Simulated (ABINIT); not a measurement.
Wanted: the native input for an ABINIT 10.8.3 (patched build) run.

* Task: single point
* Functional: PBE
* Potentials or basis: JTH PAW PBE v2.0
* Cutoff: 707 eV
* k mesh: 9 × 9 × 5
* Occupations: fermi-dirac, width 0.05 eV
* Spin: no spin polarisation
* Fine-grid cutoff: 1306.15 eV

The structure of CuO lies in POSCAR:

```
CuO
1.0
    2.8795009639      0.0000000000      0.0000000000
    0.0390727580      2.8792794796      0.0000000000
    0.0174953863      0.0172449008      5.1763391994
Cu O
2 2
Direct
    0.0000000000      0.5000000000      0.0000000000  Cu
    0.5000000000      0.0000000000      0.5000000000  Cu
    0.9984239700      0.0016717800      0.7498871000  O
    0.0015760300      0.9983282200      0.2501129000  O
```

The cell comes from a database or a generator and needn't be the stable form of this composition.

These files were run (other wordings do the same):

run.abi

```
pp_dirpath "./"
pseudos "Cu.GGA_PBE-JTH.xml, O.GGA_PBE-JTH.xml"

structure "poscar:POSCAR"
natom 4
chkprim 0
chksymtnons 0
tolsym 1.0e-6

ecut 26.0
pawecutdg 48.0
pawxcdev 0

kptopt 1
ngkpt 9 9 5
nshiftk 1
shiftk 0.0 0.0 0.0

ixc 11

nband 30
occopt 3
tsmear 0.05 eV

nstep 100
tolvrs 1.0e-9

iomode 3
prtwf 0
prtden 0
prteig 0
prtebands 0
enunit 1
```

Potentials or basis: JTH PAW PBE v2.0.

The run is started by

```console
$ mpirun --bind-to none -np 4 abinit run.abi > log 2>&1
```

It gave:

```yaml
Pressure: 5.7 GPa
Largest_force: 0.012 eV/Å
Band_gap_on_the_k_mesh: none (metal or under the smearing width)
Valence_electrons_inside_the_program's_atomic_spheres: Cu 17.33; O 4.52
```

Caveat: the run has no spin polarisation; semilocal functionals often make such compounds metallic where correlation or magnetic order opens a gap, which also shifts bond lengths.

It took 2.2 min on 4 MPI ranks on Arm Neoverse V2, on a shared host, peak memory 0.64 GiB a rank.
